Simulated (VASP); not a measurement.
# HfS (P-6m2) in VASP: single point with PBE+D4

Aim: the single point of HfS with PBE+D4.

Program: VASP 6.6.1. These are calculated values, not measurements. Logs are shortened: lines on timing, memory, paths and dates and some standing lists are left out, and cuts for length are marked.

## 1. The crystal as given

It takes space group P-6m2 (No. 187, hexagonal). The conventional cell has a = 3.385 Å, b = 3.385 Å, c = 3.429 Å, α = 90.00°, β = 90.00°, γ = 120.00°. Hf (site symmetry -6m2) has 6 S at 2.60 Å as nearest neighbours. Around S (site symmetry -6m2) lie 6 Hf at 2.60 Å.

The cell comes from a database or a generator and needn't be the stable form of this composition.

## 2. Single point, PBE+D4

The input, INCAR:

```
PREC     = Accurate       # precision mode
ENCUT    = 520            # plane-wave cutoff, eV
EDIFF    = 1E-6           # SCF threshold, eV
ISMEAR   = -1             # smearing method
SIGMA    = 0.1            # smearing width, eV
LREAL    = F              # projectors in reciprocal space
LASPH    = T              # aspherical terms in the spheres
NELM     = 100            # most SCF steps
ALGO     = Normal         # electronic algorithm
ISIF     = 2              # what is computed and relaxed
LWAVE    = F              # write WAVECAR
LCHARG   = F              # write CHGCAR
GGA      = PE             # functional
IVDW     = 13             # dispersion correction
NBANDS   = 15             # bands
```

The input, KPOINTS:

```
regular mesh
0
Gamma
  7 7 6
```

The input, POSCAR:

```
HfS
1.0
    3.3851960000      0.0000000000      0.0000000000
   -1.6925980000      2.9316657300      0.0000000000
    0.0000000000      0.0000000000      3.4292359600
Hf S
1 1
Direct
    0.0000000000      0.0000000000      0.0000000000
    0.6666666709      0.3333333299      0.5000000000
```

Potentials or basis: VASP PAW PBE potentials, release 64 (Hf_pv, S).

Run with:

```sh
> cat potpaw_PBE.64/Hf_pv/POTCAR potpaw_PBE.64/S/POTCAR > POTCAR
> mpirun -np 1 vasp_std > vasp.out
```

OUTCAR:

```text
PREC = Accurate
   ENCUT = 520
   EDIFF = 1E-6
   ISMEAR = -1
   LREAL = F
   LASPH = T
   NELM = 100
   ISIF = 2
   GGA = PE
   IVDW = 13

 ion  position               nearest neighbor table
   1  0.000  0.000  0.000-   2 2.60   2 2.60   2 2.60   2 2.60   2 2.60   2 2.60
   2  0.667  0.333  0.500-   1 2.60   1 2.60   1 2.60   1 2.60   1 2.60   1 2.60

  LATTYP: Found a hexagonal cell.
 ALAT       =     3.3851960000
 C/A-ratio  =     1.0130095746

  Lattice vectors:

 A1 = (   3.3851960000,   0.0000000000,   0.0000000000)
 A2 = (  -1.6925980000,   2.9316657300,   0.0000000000)
 A3 = (   0.0000000000,   0.0000000000,   3.4292359600)

Analysis of symmetry for initial positions (statically):
=====================================================================
 Subroutine PRICEL returns:
 Original cell was already a primitive cell.

 Routine SETGRP: Setting up the symmetry group for a
 hexagonal supercell.

 Subroutine GETGRP returns: Found 12 space group operations
 (whereof 12 operations were pure point group operations)
 out of a pool of 24 trial point group operations.

The static configuration has the point symmetry D_3h.

Analysis of symmetry for dynamics (positions and initial velocities):
=====================================================================
 Subroutine PRICEL returns:
 Original cell was already a primitive cell.

 Routine SETGRP: Setting up the symmetry group for a
 hexagonal supercell.

 Subroutine GETGRP returns: Found 12 space group operations
 (whereof 12 operations were pure point group operations)
 out of a pool of 24 trial point group operations.

The dynamic configuration has the point symmetry D_3h.

 Subroutine INISYM returns: Found 12 space group operations
 (whereof 12 operations are pure point group operations),
 and found     1 'primitive' translations

----------------------------------------------------------------------------------------

                                     Primitive cell

  volume of cell :      34.0326

  direct lattice vectors                    reciprocal lattice vectors
     3.385196000  0.000000000  0.000000000     0.295403870  0.170551504  0.000000000
    -1.692598000  2.931665730  0.000000000     0.000000000  0.341103008  0.000000000
     0.000000000  0.000000000  3.429235960     0.000000000  0.000000000  0.291610146

  length of vectors
     3.385196000  3.385195998  3.429235960     0.341103008  0.341103008  0.291610146

  position of ions in fractional coordinates (direct lattice)
     0.000000000  0.000000000  0.000000000
     0.666666671  0.333333330  0.500000000

  ion indices of the primitive-cell ions
   primitive index   ion index
                 1           1
                 2           2

----------------------------------------------------------------------------------------

 KPOINTS: regular mesh

Automatic generation of k-mesh.
 Grid dimensions read from file:
 generate k-points for:    7    7    6

 Generating k-lattice:

  Cartesian coordinates                     Fractional coordinates (reciprocal lattice)
     0.042200553  0.024364501  0.000000000     0.142857143  0.000000000  0.000000000
     0.000000000  0.048729001  0.000000000     0.000000000  0.142857143  0.000000000
     0.000000000  0.000000000  0.048601691     0.000000000  0.000000000  0.166666667

  Length of vectors
     0.048729001  0.048729001  0.048601691

  Shift w.r.t. Gamma in fractional coordinates (k-lattice)
     0.000000000  0.000000000  0.000000000

 Subroutine IBZKPT returns following result:
 ===========================================

 Found     32 irreducible k-points:

 Following reciprocal coordinates:
            Coordinates               Weight
  0.000000  0.000000  0.000000      1.000000
  0.142857  0.000000  0.000000      6.000000
  0.285714 -0.000000  0.000000      6.000000
  0.428571 -0.000000  0.000000      6.000000
  0.142857  0.142857  0.000000      6.000000
  0.285714  0.142857  0.000000     12.000000
[... 16 lines left out ...]
  0.428571  0.142857  0.333333     12.000000
  0.285714  0.285714  0.333333     12.000000
 [... further k-points ...]
   k-points           NKPTS =     32   k-points in BZ     NKDIM =     32   number of bands    NBANDS=     15
   number of dos      NEDOS =    301   number of ions     NIONS =      2
   total plane-waves  NPLWV =  21952
   dimension x,y,z NGX =    28 NGY =   28 NGZ =   28
   dimension x,y,z NGXF=    56 NGYF=   56 NGZF=   56
   ions per type =               1   1
   NGX,Y,Z   is equivalent  to a cutoff of  13.75, 13.75, 13.57 a.u.
   NGXF,Y,Z  is equivalent  to a cutoff of  27.50, 27.50, 27.15 a.u.
 SYSTEM =  unknown system
   PREC   = accura    normal or accurate (medium, high low for compatibility)
   ISTART =      0    job   : 0-new  1-cont  2-samecut
   ICHARG =      2    charge: 1-file 2-atom 10-const
   ISPIN  =      1    spin polarized calculation?
   LNONCOLLINEAR =      F non collinear calculations
   LSORBIT =      F    spin-orbit coupling
   LASPH  =      T    aspherical Exc in radial PAW
   ENCUT  =  520.0 eV  38.22 Ry    6.18 a.u.   6.29  6.29  6.38*2*pi/ulx,y,z
   NELM   =    100;   NELMIN=  2; NELMDL= -5     # of ELM steps
   EDIFF  = 0.1E-05   stopping-criterion for ELM
   LREAL  =      F    real-space projection
   EDIFFG = 0.1E-04   stopping-criterion for IOM
   NSW    =      0    number of steps for IOM
   IBRION =     -1    ionic relax: 0-MD 1-quasi-New 2-CG
   NFREE  =      0    steps in history (QN), initial steepest desc. (CG)
   ISIF   =      2    stress and relaxation
   ISYM   =      2    0-nonsym 1-usesym 2-fastsym
   POTIM  = 0.5000    time-step for ionic-motion
   TEBEG  =    0.0;   TEEND  =   0.0 temperature during run
   PSTRESS=    0.0 pullay stress
   NELECT =      16.0000    total number of electrons
   NUPDOWN=      -1.0000    fix difference up-down
   EMIN   =  10.00;   EMAX   =-10.00  energy-range for DOS
   EFERMI =   0.00;   METHOD = LEGACY
   ISMEAR =    -1;   SIGMA  =   0.10  broadening in eV -4-tet -1-fermi 0-gaus
   EFERMI_NEDOS =   21; number of points for ismear=-14 and -15
   IALGO  =     38    algorithm
   IMIX   =      4    mixing-type and parameters
     AMIX     =   0.40;   BMIX     =  1.00
     AMIX_MAG =   1.60;   BMIX_MAG =  1.00
  volume/ion in A,a.u.               =      17.02       114.83
  Fermi-wavevector in a.u.,A,eV,Ry     =   1.272964  2.405554 22.047405  1.620439
  Thomas-Fermi vector in A             =   2.405814
   LORBIT       =      0    0 simple, 1 ext, 2 COOP (PROOUT), +10 PAW based schemes
   GGA     = PE    functional components
   LHFCALC =     F    Hartree Fock is set to
   AEXX    =    0.0000 exact exchange contribution
   IVDW    =    13    specifies the selected vdW correction
   LEPSILON=     F    determine dielectric tensor
   LRPA    =     F    only Hartree local field effects (RPA)
 non-spin polarized calculation
  energy-cutoff  :      520.00
  volume of cell :       34.03
 maximum number of plane-waves:       936
 NGX is ok and might be reduce to    28
   NGX = 13   NGY = 13   NGZ = 13

 number of electron      16.0000003 magnetization

 Free energy of the ion-electron system (eV)
  ---------------------------------------------------
  ext. energy  EPLUGINS =         0.00000000
  ---------------------------------------------------
  free energy    TOTEN  =       -17.06512565 eV

  energy without entropy =      -17.05526361  energy(sigma->0) =      -17.06019463

 E-fermi :   8.1395     XC(G=0): -11.6418

 val. band max:        8.1034781348   @ k =   0.2857   0.2857   0.0000
 cond. band min:       8.1403684121   @ k =   0.0000   0.0000   0.3333
 fundamental gap:      0.0368902772
 Fermi energy:         8.1394859155

 k-point     1 :       0.0000    0.0000    0.0000
  band No.  band energies     occupation
      1     -23.3416      2.00000
      2     -23.0748      2.00000
      3     -23.0748      2.00000
      4      -8.2878      2.00000
      5       4.0126      2.00000
      6       4.0126      2.00000
      7       4.2044      2.00000
      8       4.9355      2.00000
      9       9.6109      0.00000
     10      10.6340      0.00000
     11      10.6340      0.00000
     12      11.0072      0.00000
     13      11.0072      0.00000
     14      15.7065      0.00000
     15      16.2714      0.00000

 k-point     2 :       0.1429    0.0000    0.0000
  band No.  band energies     occupation
      1     -23.3312      2.00000
      2     -23.1497      2.00000
      3     -23.0912      2.00000
      4      -8.0131      2.00000
      5       2.9353      2.00000
      6       3.9182      2.00000
      7       4.0891      2.00000
      8       5.3519      2.00000
      9       9.8912      0.00000
     10      10.4046      0.00000
     11      11.0192      0.00000
     12      11.0226      0.00000
     13      11.0370      0.00000
     14      15.4034      0.00000
     15      17.0896      0.00000

 k-point     3 :       0.2857   -0.0000    0.0000
  band No.  band energies     occupation
      1     -23.3134      2.00000
      2     -23.3078      2.00000
      3     -23.1279      2.00000
      4      -7.3286      2.00000
      5       1.2405      2.00000
      6       3.3788      2.00000
      7       4.2165      2.00000
      8       5.8614      2.00000
      9       9.2738      0.00002
     10       9.9523      0.00000
     11      11.4330      0.00000
     12      11.5474      0.00000
     13      12.4512      0.00000
     14      16.3988      0.00000
     15      18.2344      0.00000
[... 343 lines left out ...]
 k-point    23 :       0.4286    0.1429    0.3333
  band No.  band energies     occupation
      1     -23.4609      2.00000
      2     -23.3958      2.00000
      3     -23.1838      2.00000
      4      -6.4544      2.00000
      5       0.7662      2.00000
      6       1.8743      2.00000
      7       2.7563      2.00000
      8       7.1458      1.99990
      9      10.2339      0.00000
     10      11.6377      0.00000
     11      11.9043      0.00000
     12      13.0409      0.00000
     13      13.8053      0.00000
     14      15.8522      0.00000
     15      16.4285      0.00000

 k-point    24 :       0.2857    0.2857    0.3333
  band No.  band energies     occupation
      1     -23.4572      2.00000
      2     -23.3499      2.00000
      3     -23.2498      2.00000
      4      -6.4160      2.00000
      5       1.0724      2.00000
      6       1.6464      2.00000
      7       2.3956      2.00000
      8       7.4333      1.99829
      9      10.8656      0.00000
     10      11.6064      0.00000
     11      12.1243      0.00000
     12      12.3463      0.00000
     13      13.4625      0.00000
     14      16.0247      0.00000
     15      16.8014      0.00000

 [... further k-points ...]

------------------------ aborting loop because EDIFF is reached ----------------------------------------

  DFT-D4 for vdW energy calculation

  Edisp (eV):   -0.66435

  FORCE on cell =-STRESS in cart. coord.  units (eV):
  Direction    XX          YY          ZZ          XY          YZ          ZX
  --------------------------------------------------------------------------------------
  -------------------------------------------------------------------------------------
  Total      -0.35666    -0.35666    -0.29836     0.00000    -0.00000    -0.00000
  in kB     -16.79085   -16.79085   -14.04628     0.00000    -0.00000    -0.00000
  external pressure =      -15.88 kB  Pullay stress =        0.00 kB

 VOLUME and BASIS-vectors are now :
 -----------------------------------------------------------------------------
  energy-cutoff  :      520.00
  volume of cell :       34.03
      direct lattice vectors                 reciprocal lattice vectors
     3.385196000  0.000000000  0.000000000     0.295403870  0.170551504  0.000000000
    -1.692598000  2.931665730  0.000000000     0.000000000  0.341103008  0.000000000
     0.000000000  0.000000000  3.429235960     0.000000000  0.000000000  0.291610146

 POSITION                                       TOTAL-FORCE (eV/Angst)
 -----------------------------------------------------------------------------------
      0.00000      0.00000      0.00000         0.000000      0.000000      0.000000
      1.69260      0.97722      1.71462        -0.000000      0.000000      0.000000
 -----------------------------------------------------------------------------------
    total drift:                               -0.000010      0.000005      0.000000

  FREE ENERGIE OF THE ION-ELECTRON SYSTEM (eV)
  ---------------------------------------------------
  free  energy   TOTEN  =       -17.7294789835 eV

  energy  without entropy=      -17.7196169407  energy(sigma->0) =      -17.72454796
```

Run time: 21 s. Hardware: 1 thread of Intel Xeon Platinum 8259CL at 2.50GHz (Skylake/Cascade Lake), shared host; peak memory 0.16 GiB.

Results:

```yaml
Free_energy: -17.7295 eV
Pressure: -1.6 GPa
Band_gap_on_the_k_mesh: none (metal or under the smearing width)
Dispersion_energy_per_atom: -0.332 eV
```

Caveat: pairwise dispersion overbinds metals, which lowers pressure and volume. The run has no spin-orbit coupling, so splittings on Hf are missing.
